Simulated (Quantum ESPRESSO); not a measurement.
The system is TePd.

```xyz
4
Lattice="4.1521 0.0000 0.0000 -2.0760 3.5958 0.0000 0.0000 0.0000 5.6719" Properties=species:S:1:pos:R:3 pbc="T T T"
Te    2.0761    1.1986    4.2539
Te    0.0000    2.3972    1.4180
Pd    0.0000    0.0000    2.8359
Pd    0.0000    0.0000    0.0000
```

- Program: Quantum ESPRESSO 7.5
- Task: phonons
- Functional: LDA
- Potentials or basis: JTH 2.0 LDA
- Cutoff: 490 eV
- Density cutoff: 2939 eV
- k mesh: 6 × 6 × 4
- Occupations: gaussian, width 0.136 eV
- Spin: no spin polarisation
- Form of the LDA correlation: PW92
- Mixing beta: 0.5
- Most SCF iterations: 120
- SCF threshold: 8e-10 Ry

The cell and the atoms were relaxed first, to 20.68 Å³/atom (a = 4.142 Å, b = 4.142 Å, c = 5.568 Å, α = 90.00°, β = 90.00°, γ = 120.00°), and the response was taken there.

**Question.** Where do the zone-centre optical modes lie?

**Answer.** E2u at 83 cm⁻¹ (silent); E2g at 104 cm⁻¹ (Raman); B1g at 110 cm⁻¹ (silent); A2u at 127 cm⁻¹ (IR); E1u at 140 cm⁻¹ (IR); B2u at 194 cm⁻¹ (silent).

Optical modes at Γ, degenerate ones joined:
```csv
cm⁻¹,components,symmetry,active in
83,2,E2u,silent
104,2,E2g,Raman
110,1,B1g,silent
127,1,A2u,IR
140,2,E1u,IR
194,1,B2u,silent
```

Caveat: the mesh is thin for the phonons of a metal; the cutoff is low for these files, which shifts pressure and relaxed volume.

Timing: the LDA phonon run behind this took 33 min of wall time on one thread of Arm Neoverse V1. The host was shared with other jobs, which can slow a run.
